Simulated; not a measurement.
Geometry optimisation: input, command and trajectory.

```yaml
crystal:
  lattice:
    - [0.0, 5.6820934217, -5.6820934217]
    - [5.6820934217, 5.6820934217, 0.0]
    - [5.6820934217, 0.0, -5.6820934217]
  atoms:
    - { symbol: Cu, position: [-0.0014301521, 0.0001705061, 0.5000719437], spin: 2.0 }
    - { symbol: Ga, position: [-0.0005753507, 0.4996818058, 0.5027980713] }
    - { symbol: Ga, position: [0.4980692167, 0.0010618631, 0.5027966755] }
    - { symbol: Ga, position: [0.4967558291, 0.4983876226, 0.503610054] }
    - { symbol: Ga, position: [-0.0007049316, 0.000939296, 1.0004169142] }
    - { symbol: Ga, position: [-0.0001562101, 0.4987324085, 0.9993998059] }
    - { symbol: Ga, position: [0.4971064743, 0.0014683921, 0.9993891527] }
    - { symbol: Ga, position: [0.4988688709, 0.5004950372, 1.0017601149] }
    - { symbol: As, position: [0.1213105123, 0.1229161826, 0.1354234893] }
    - { symbol: As, position: [0.1234199365, 0.6249364722, 0.1268141847] }
    - { symbol: As, position: [0.6232989318, 0.1250528274, 0.1268119415] }
    - { symbol: As, position: [0.6236093868, 0.625237906, 0.1270703553] }
    - { symbol: As, position: [0.1211323553, 0.1227544696, 0.6244200421] }
    - { symbol: As, position: [0.1210130066, 0.6336133872, 0.6242898559] }
    - { symbol: As, position: [0.632015633, 0.1226383245, 0.6242788417] }
    - { symbol: As, position: [0.623446355, 0.6250771217, 0.6264723439] }
  host:
    lattice:
      - [0.0, 2.8410467108, 2.8410467108]
      - [2.8410467108, 0.0, 2.8410467108]
      - [2.8410467108, 2.8410467108, 0.0]
    atoms:
      - { symbol: Ga, position: [0.0, 0.0, 0.0] }
      - { symbol: As, position: [0.75, 0.75, 0.75] }
basis:
  ecutwfc: 420
  xc_grid: 2
kpoints:
  mp_grid: { grid: [2, 2, 2], shift: [0.0, 0.0, 0.0] }
hamiltonian:
  xc: hse06
scf:
  occupations: { method: gaussian, width: 0.01 }
output:
  forces: true
  stress: false
  eigenvalues: true
  populations: true
  charged_corrections: { defect_position: [0.0, 0.0, 0.5] }
magnetization:
  spin_polarized: true
relax:
  adjacent_minimum: "off"
  f_tol: 0.025
  max_steps: 45
```

```bash
dft run input.yaml --threads 8 --pin off --max-ram 20480MiB --backend cpu --events-out ev --progress --plain --runs-dir out
```

The calculation used DFT HSE06, scalar-relativistic, plane waves, PAW.

The cell holds a point defect: Cu on a Ga site (a), neutral.

Of 4 frames 4 are shown, positions in Å and forces in eV/Å; the SCF threshold varies from step to step.

```xyz
16
Lattice="0.0000 5.6821 -5.6821 5.6821 5.6821 0.0000 5.6821 0.0000 -5.6821" Properties=species:S:1:pos:R:3:forces:R:3 pbc="T T T" step=1 free_energy_over_end_meV_per_atom=0.12
Cu    2.8424   -0.0072   -2.8333    0.0298   -0.0441   -0.0298
Ga    5.6962    2.8360   -2.8537    0.0030   -0.0171   -0.0323
Ga    2.8630    2.8361   -5.6870    0.0322   -0.0176   -0.0028
Ga    5.6934    5.6545   -5.6842    0.0016   -0.0090   -0.0018
Ga    5.6898    0.0013   -5.6805    0.0208   -0.0683   -0.0212
Ga    8.5125    2.8330   -5.6778    0.0057   -0.0128   -0.0169
Ga    5.6870    2.8329   -8.5032    0.0166   -0.0123   -0.0061
Ga    8.5360    5.6785   -8.5267   -0.0032    0.0059    0.0036
As    1.4679    1.3877   -1.4588   -0.0156    0.0509    0.0167
As    4.2715    4.2522   -1.4219    0.0008    0.0133    0.0147
As    1.4311    4.2522   -4.2622   -0.0148    0.0132   -0.0009
As    4.2747    7.0961   -4.2654    0.0020   -0.0038   -0.0023
As    4.2455    1.3858   -4.2363   -0.0382    0.0676    0.0378
As    7.1475    4.2879   -4.2349   -0.0158    0.0179    0.0244
As    4.2441    4.2880   -7.1384   -0.0241    0.0178    0.0161
As    7.1114    7.0942   -7.1022   -0.0005   -0.0016    0.0008
16
Lattice="0.0000 5.6821 -5.6821 5.6821 5.6821 0.0000 5.6821 0.0000 -5.6821" Properties=species:S:1:pos:R:3:forces:R:3 pbc="T T T" step=2 free_energy_over_end_meV_per_atom=0.06
Cu    2.8431   -0.0082   -2.8340    0.0322   -0.0324   -0.0322
Ga    5.6970    2.8350   -2.8559    0.0021   -0.0068   -0.0224
Ga    2.8652    2.8350   -5.6878    0.0223   -0.0069   -0.0020
Ga    5.6937    5.6538   -5.6845   -0.0017   -0.0027    0.0016
Ga    5.6899   -0.0037   -5.6807    0.0171   -0.0296   -0.0172
Ga    8.5129    2.8332   -5.6779    0.0089   -0.0044   -0.0097
Ga    5.6871    2.8332   -8.5036    0.0097   -0.0042   -0.0091
Ga    8.5358    5.6792   -8.5266   -0.0029    0.0056    0.0029
As    1.4668    1.3904   -1.4576   -0.0262    0.0244    0.0262
As    4.2715    4.2517   -1.4227   -0.0015    0.0093    0.0151
As    1.4319    4.2517   -4.2622   -0.0151    0.0092    0.0016
As    4.2752    7.0956   -4.2660   -0.0002    0.0009    0.0003
As    4.2434    1.3898   -4.2341   -0.0234    0.0235    0.0233
As    7.1464    4.2892   -4.2335   -0.0046    0.0086    0.0196
As    4.2427    4.2892   -7.1372   -0.0195    0.0085    0.0046
As    7.1113    7.0943   -7.1021    0.0025   -0.0030   -0.0025
16
Lattice="0.0000 5.6821 -5.6821 5.6821 5.6821 0.0000 5.6821 0.0000 -5.6821" Properties=species:S:1:pos:R:3:forces:R:3 pbc="T T T" step=3 free_energy_over_end_meV_per_atom=0.01
Cu    2.8495   -0.0142   -2.8402   -0.0014    0.0270    0.0015
Ga    5.6974    2.8334   -2.8616    0.0014    0.0059    0.0103
Ga    2.8708    2.8334   -5.6881   -0.0102    0.0060   -0.0016
Ga    5.6931    5.6529   -5.6839    0.0006    0.0057   -0.0005
Ga    5.6910   -0.0116   -5.6818    0.0065    0.0361   -0.0064
Ga    8.5151    2.8346   -5.6781    0.0046    0.0040   -0.0015
Ga    5.6874    2.8346   -8.5059    0.0014    0.0039   -0.0043
Ga    8.5348    5.6818   -8.5256   -0.0045   -0.0023    0.0045
As    1.4607    1.3949   -1.4515    0.0015   -0.0321   -0.0015
As    4.2712    4.2525   -1.4225   -0.0053   -0.0138   -0.0139
As    1.4317    4.2524   -4.2620    0.0141   -0.0135    0.0051
As    4.2754    7.0962   -4.2661    0.0033   -0.0045   -0.0036
As    4.2391    1.3915   -4.2298    0.0011   -0.0132   -0.0010
As    7.1463    4.2908   -4.2300   -0.0153   -0.0060   -0.0050
As    4.2393    4.2908   -7.1370    0.0047   -0.0058    0.0154
As    7.1112    7.0950   -7.1020   -0.0025    0.0028    0.0025
16
Lattice="0.0000 5.6821 -5.6821 5.6821 5.6821 0.0000 5.6821 0.0000 -5.6821" Properties=species:S:1:pos:R:3:forces:R:3 pbc="T T T" step=4 free_energy_over_end_meV_per_atom=0.00
Cu    2.8498   -0.0124   -2.8406    0.0045   -0.0019   -0.0046
Ga    5.6969    2.8337   -2.8603   -0.0004    0.0018   -0.0018
Ga    2.8696    2.8337   -5.6877    0.0018    0.0019    0.0004
Ga    5.6929    5.6539   -5.6837   -0.0018   -0.0008    0.0019
Ga    5.6920   -0.0085   -5.6828   -0.0006    0.0002    0.0007
Ga    8.5149    2.8340   -5.6790    0.0029    0.0028    0.0029
Ga    5.6882    2.8340   -8.5057   -0.0028    0.0028   -0.0029
Ga    8.5340    5.6818   -8.5247    0.0008   -0.0019   -0.0008
As    1.4625    1.3918   -1.4532   -0.0017   -0.0023    0.0015
As    4.2709    4.2520   -1.4233   -0.0013    0.0021    0.0049
As    1.4325    4.2520   -4.2617   -0.0050    0.0020    0.0014
As    4.2752    7.0957   -4.2660   -0.0021    0.0042    0.0023
As    4.2394    1.3915   -4.2302    0.0009   -0.0058   -0.0008
As    7.1444    4.2901   -4.2310    0.0039   -0.0024    0.0005
As    4.2402    4.2901   -7.1352   -0.0005   -0.0024   -0.0040
As    7.1105    7.0957   -7.1013    0.0016   -0.0002   -0.0016
```

It took 12 min on 8 threads of Intel(R) Xeon(R) Platinum 8375C CPU @ 2.90GHz (Ice Lake) (shared host), peak memory 7.6 GiB.

The state reached may not be the lowest one.